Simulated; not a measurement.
Space group Pm-3m (No. 221). a = 5.257 Å, b = 5.257 Å, c = 5.257 Å, α = 90.00°, β = 90.00°, γ = 90.00°
```csv
atom,site,symmetry,x,y,z
Cs,1a,m-3m,0.0000,0.0000,0.0000
Cd,1b,m-3m,0.5000,0.5000,0.5000
Cl,3c,4/mm.m,0.0000,0.5000,0.5000
```

Equation of state of this CsCdCl3 structure (not necessarily the ground state), with shape and atoms relaxed at each volume where symmetry leaves them free. Computed with an electronic-structure code, DFT r2SCAN, scalar-relativistic, plane waves, PAW.

Cutoff 500 eV; k points 6×6×6 on the computed 5-atom cell (Γ-centred); Gaussian smearing, width 0.02 eV; no spin polarisation.

```csv
V (Å³/atom),E − E(largest V) (meV/atom),P (GPa),gap on mesh (eV)
25.574,33.46,6.24,2.69
26.446,5.10,4.24,2.64
27.318,-13.32,2.58,2.59
28.190,-23.43,1.18,2.54
29.062,-26.58,0.01,2.48
29.933,-23.89,-0.97,2.43
30.805,-16.33,-1.79,2.37
31.968,0.00,-2.68,2.27
```

Q: Fit a third-order Birch–Murnaghan equation to E(V).

A: V0 = 29.07 Å³/atom, B0 = 36 GPa, B0' = 4.9.

Spin-orbit coupling is left out, which matters for the bands of heavy elements.

The gaps are read on the mesh, which can miss the band edges, so they can be too wide.

Symmetry holds off the tilts and polar distortions that many cubic perovskites undergo.

Wall times with 5 atoms in the input, where recorded: r2SCAN single point (7 runs), 13 to 16 s each; r2SCAN cell relaxation, 33 s. They ran on one thread of Arm Neoverse V1. This isn't a like-for-like benchmark. The hosts were shared with other jobs. The program was a development build.
